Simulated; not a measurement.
Level of theory: DFT PBE, scalar-relativistic, plane waves, PAW. Settings: cutoff 420 eV, Γ-centred meshes spaced at most about 0.3 Å⁻¹, and about 0.25 Å⁻¹ or finer for metals (2π included), Gaussian smearing. No spin polarisation.

These are static total energies at zero pressure.

Question: Order these relaxed structures of LiP by energy, lowest first, with the energy over the lowest of them.
A.

Space group P4/mmm (No. 123). a = 2.635 Å, b = 2.635 Å, c = 3.873 Å, α = 90.00°, β = 90.00°, γ = 90.00°
| atom | site | symmetry | x | y | z |
| --- | --- | --- | --- | --- | --- |
| Li | 1a | 4/mmm | 0.0000 | 0.0000 | 0.0000 |
| P | 1d | 4/mmm | 0.5000 | 0.5000 | 0.5000 |

B.

Space group Pm-3m (No. 221). a = 3.033 Å, b = 3.033 Å, c = 3.033 Å, α = 90.00°, β = 90.00°, γ = 90.00°
```json
{"atom": "Li", "site": "1b", "symmetry": "m-3m", "x": "0.5000", "y": "0.5000", "z": "0.5000"}
{"atom": "P", "site": "1a", "symmetry": "m-3m", "x": "0.0000", "y": "0.0000", "z": "0.0000"}
```

C.

Space group R-3m:H (No. 166). a = 3.206 Å, b = 3.206 Å, c = 23.702 Å, α = 90.00°, β = 90.00°, γ = 120.00°
```
atom  site  symmetry       x       y       z
  Li    6c        3m  0.6667  0.3333  0.2221
   P    6c        3m  0.3333  0.6667  0.0283
```

D.

Space group P6_3/mmc (No. 194). a = 3.829 Å, b = 3.829 Å, c = 4.645 Å, α = 90.00°, β = 90.00°, γ = 120.00°
| atom | site | symmetry | x | y | z |
| --- | --- | --- | --- | --- | --- |
| Li | 2a | -3m. | 0.0000 | 0.0000 | 0.0000 |
| P | 2d | -6m2 | 0.3333 | 0.6667 | 0.7500 |

Answer: A (0 meV/atom), B (189 meV/atom), C (247 meV/atom), D (495 meV/atom). Forms: A CuAu (L1_0) type, P4/mmm; B caesium chloride type, Pm-3m; C R-3m; D nickel arsenide type, P6_3/mmc. Counting P atoms around Li (those within 1.25 times the shortest such distance or 1.15 times the sum of covalent radii): A has Li 8; B has Li 8; C has Li 3; D has Li 6. C holds P–P nets (shortest 2.29 Å) (bonds between like non-metal atoms; other contacts aren't counted). All come from invented guesses. The lowest form computed isn't among them: it has space group P2_1/c (No. 14), 15.7 Å³/atom, is reached from a cell as deposited in COD and lies 148 meV/atom below the best shown.

Cells relaxed within their symmetry can be saddle points. Some types were kept out of the candidates beforehand, so the set may lack a known form.
